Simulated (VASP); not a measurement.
The system is LiBr.

```
CELL_PARAMETERS angstrom
0.00000 2.75065 2.75065
2.75065 0.00000 2.75065
2.75065 2.75065 0.00000
ATOMIC_POSITIONS crystal
Br 0.50000 0.50000 0.50000
Li 0.00000 0.00000 0.00000
```

Base run:

* Program: VASP 6.6.1
* Functional: PBEsol
* Potentials or basis: VASP PAW PBE potentials, release 64 (Br, Li_sv)
* Cutoff: 520 eV
* k mesh: 8 × 8 × 8
* Occupations: gaussian, width 0.02 eV
* Spin: no spin polarisation

Its results: band gap on the k mesh 4.77 eV, direct.

Q: The run is repeated on the same cell with these changes: functional from PBEsol to LDA; potentials or basis from VASP PAW PBE potentials, release 64 (Br, Li_sv) to VASP PAW LDA potentials, release 64 (Br, Li_sv). What comes out?

A: Band gap on the k mesh 4.67 eV, direct.

Timing: of two timed runs behind this (inputs of 2 atoms), the shorter took 57 s of wall time and the longer 61 s, on one MPI rank of Intel Xeon Platinum 8488C (Sapphire Rapids). The hosts were shared, so the times are rough.
